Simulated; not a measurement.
Input of a run:

File input.yaml:

```yaml
crystal:
  lattice:
    - [0.0, 2.843, 2.843]
    - [2.843, 0.0, 2.843]
    - [2.843, 2.843, 0.0]
  atoms:
    - { symbol: Ca, position: [0.0, 0.0, 0.0] }
    - { symbol: S, position: [0.5, 0.5, 0.5] }
hamiltonian:
  xc:
    exchange: pbe
    correlation: pbe
    exx: { coeff: 0.25, omega: 0.15 }
  pseudopotentials: { kind: paw }
kpoints:
  mp_grid: { grid: [4, 4, 4] }
scf:
  occupations: { method: fermi_dirac, width: 0.05 }
output:
  forces: true
  stress: true
  eigenvalues: true
```

Potentials or basis: built-in PAW.

Run with:

```bash
$ dft run input.yaml --threads 2 --pin off --max-ram 5632MiB --backend cpu --events-out ev --progress --plain --runs-dir out
```

Task: What does it give for the pressure?

Result: 0.4 GPa.

Task: What does it give for the band gap on the k mesh?

Result: 3.56 eV, indirect (least direct gap 4.48 eV).

Caveat: the k mesh is coarse (spacing up to 0.48 Å⁻¹), so the values aren't converged, least of all with exact exchange; the PAW data sets come from PBE, with cores solved anew for the run's functional, which leaves a small shift of forces and pressure; the thresholds are loose for stress. A k mesh can miss the band edges.

A run of the calculation behind this (2 atoms in its input) took 4.3 s of wall time on 2 threads of Arm Neoverse V2, with a peak memory of 0.52 GiB. The host was shared, so the time is rough. The program was a development build.
